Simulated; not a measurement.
## Two states of GdIr2

```yaml
crystal:
  lattice:
    - [0.00000, 3.78529, 3.78529]
    - [3.78529, 0.00000, 3.78529]
    - [7.57059, 7.57059, 0.00000]
  atoms:
    - { symbol: Gd, position: [0.00000, 0.00000, 0.00000] }
    - { symbol: Gd, position: [0.00000, 0.00000, 0.50000] }
    - { symbol: Gd, position: [0.25000, 0.25000, 0.12500] }
    - { symbol: Gd, position: [0.25000, 0.25000, 0.62500] }
    - { symbol: Ir, position: [0.62500, 0.62500, 0.31250] }
    - { symbol: Ir, position: [0.62500, 0.62500, 0.81250] }
    - { symbol: Ir, position: [0.12500, 0.62500, 0.31250] }
    - { symbol: Ir, position: [0.12500, 0.62500, 0.81250] }
    - { symbol: Ir, position: [0.62500, 0.62500, 0.06250] }
    - { symbol: Ir, position: [0.62500, 0.62500, 0.56250] }
    - { symbol: Ir, position: [0.62500, 0.12500, 0.31250] }
    - { symbol: Ir, position: [0.62500, 0.12500, 0.81250] }
```

Method: PBE; PAW, plane waves to 420 eV, 4×4×2 Γ-centred mesh, fermi-dirac occupations (width 0.1 eV), atoms fixed.

State A: Gd1 up, Gd2 down, Gd3 up, Gd4 down (collinear spin). State B: Gd1 up, Gd2 up, Gd3 up, Gd4 up (collinear spin).

Compare the two self-consistent states.

State B is lower by 2.8 meV an atom at zero smearing. So small a gap isn't resolved on this mesh where a state is a metal.

| state | free energy (meV/atom) | largest moment in a small sphere (μB) | net moment (μB/cell) | gap on mesh (eV) | pressure (GPa) | largest force (eV/Å) |
| --- | --- | --- | --- | --- | --- | --- |
| A | 2.6 | 6.94 | 0.00 | metal | 3.1 | 0.00 |
| B | 0.0 | 6.97 | 27.71 | metal | 3.1 | 0.00 |

Origin: a database entry at a rescaled volume. Caveats: the k mesh is coarse if the cell is a metal; f shells without a U or exact exchange are poorly placed.

Run times: of two timed runs behind this (inputs of 12 atoms), the shorter needed 55 s of wall time and the longer 87 s, on 2 threads (processor not recorded). Launch command: `dft run input.yaml --threads 2 --pin off --max-ram 5120MiB --backend cpu --events-out ev --progress --plain --runs-dir out`. The program was a development build.
